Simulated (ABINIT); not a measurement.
Crystal: LaS.

```
La S
1.0
     0.00000    2.92700    2.92700
     2.92700    0.00000    2.92700
     2.92700    2.92700    0.00000
La S
1 1
Direct
  0.00000 0.00000 0.00000
  0.50000 0.50000 0.50000
```

Program: ABINIT 10.8.3 (patched build). Alike in all runs: no spin polarisation; cell as given; cutoff (eV) 680; smearing fermi-dirac 0.05 eV.

Task: Order these runs on this cell by their pressure, lowest first.
A. level PBEsol; potentials or basis JTH PAW PBE v2.0; k mesh 8 × 8 × 8
B. level PW91; potentials or basis JTH PAW PBE v2.0; k mesh 8 × 8 × 8
C. level LDA; potentials or basis JTH PAW LDA v2.0; k mesh 10 × 10 × 10

Result: C (-3.6 GPa), A (-1.8 GPa), B (1.5 GPa).

Caveats: the PAW data sets were made with another functional, which shifts forces and pressure a little (some runs).

Runs at the PBE level aren't shown here.

Wall times with 2 atoms in the input: LDA single point, 43 s; PW91 band structure, 1.8 min; PBEsol band structure, 2.2 min. They ran on one thread of Arm Neoverse V2. This isn't a like-for-like benchmark. The hosts were shared with other jobs, which can slow a run.
